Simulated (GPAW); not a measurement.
# InAs: relaxation of cell and atoms with RPBE

InAs:

```xyz
4
Lattice="4.3114 0.0000 0.0000 -2.1557 3.7338 0.0000 0.0000 0.0000 7.0888" Properties=species:S:1:pos:R:3 pbc="T T T"
In    0.0000    2.4892    0.0042
In    2.1557    1.2446    3.5486
As    0.0000    2.4892    2.6577
As    2.1557    1.2446    6.2021
```

Measurements of this composition are mostly on another form, of space group No. 216.

```yaml
Program: GPAW 26.7.0
Task: relaxation of cell and atoms
Functional: RPBE
Potentials_or_basis: the program's PAW data sets (release 1.2.1) made for this functional
Cutoff: 600 eV
Basis: pw
k_mesh: 7 × 7 × 4
Occupations: fermi-dirac, width 0.05 eV
Spin: no spin polarisation
Maxiter: 150
Optimizer: LBFGS
Fmax: 0.02 eV/Å
Max_steps: 40
Convergence: density=1e-05 forces=0.0001
```

| Property | Result |
| --- | --- |
| Relaxed volume | 30.45 Å³/atom |
| Relaxed cell | a = 4.407 Å, b = 4.407 Å, c = 7.242 Å, α = 90.00°, β = 90.00°, γ = 120.00° |
| Space group after relaxing (to 0.05 Å) | P6_3mc (No. 186) |
| Energy gained by relaxing | 19.6 meV/atom |
| Ionic steps | 4 |
| Pressure after relaxing | 0.0 GPa |
| Largest force after relaxing | 0.017 eV/Å |
| Band gap on the k mesh | none (metal or under the smearing width) |

Forces on the atoms (eV/Å):
```
In   0.000  0.000 -0.016
In   0.000  0.000 -0.017
As   0.000  0.000  0.017
As   0.000  0.000  0.017
```

The path:
```csv
step,energy change (eV),largest force (eV/Å),pressure (GPa),volume (Å³)
1,0.0000,0.0099,3.39,114.11
2,-0.0150,0.0059,3.01,114.86
3,-0.0778,0.0187,0.22,121.23
4,-0.0783,0.0166,0.02,121.78
```

Final structure:
```yaml
crystal:
  lattice:
    - [4.40664, 0.00000, 0.00000]
    - [-2.20332, 3.81626, 0.00000]
    - [0.00000, 0.00000, 7.24174]
  atoms:
    - { symbol: In, position: [0.33333, 0.66667, 0.00069] }
    - { symbol: In, position: [0.66667, 0.33333, 0.50069] }
    - { symbol: As, position: [0.33333, 0.66667, 0.37481] }
    - { symbol: As, position: [0.66667, 0.33333, 0.87481] }
```

Levels at points of the mesh, in eV from the Fermi level:
```
           k point  band 15  band 16  band 17  band 18  band 19  band 20  band 21  band 22
(0.00, 0.00, 0.00)    -0.94    -0.57    -0.12    -0.03    -0.03     0.63     3.71     3.71
(0.00, 0.00, 0.50)    -0.53    -0.53    -0.53    -0.53     1.11     1.11     4.33     4.33
```

Run time: 3.5 min on 1 thread of Arm Neoverse V1, on a shared host, peak memory 0.32 GiB.

Caveat: the real-space grid changes only in steps as the cell moves; this crystal is a semiconductor, whose small gap the functional closes, so the metal is an error of the method.
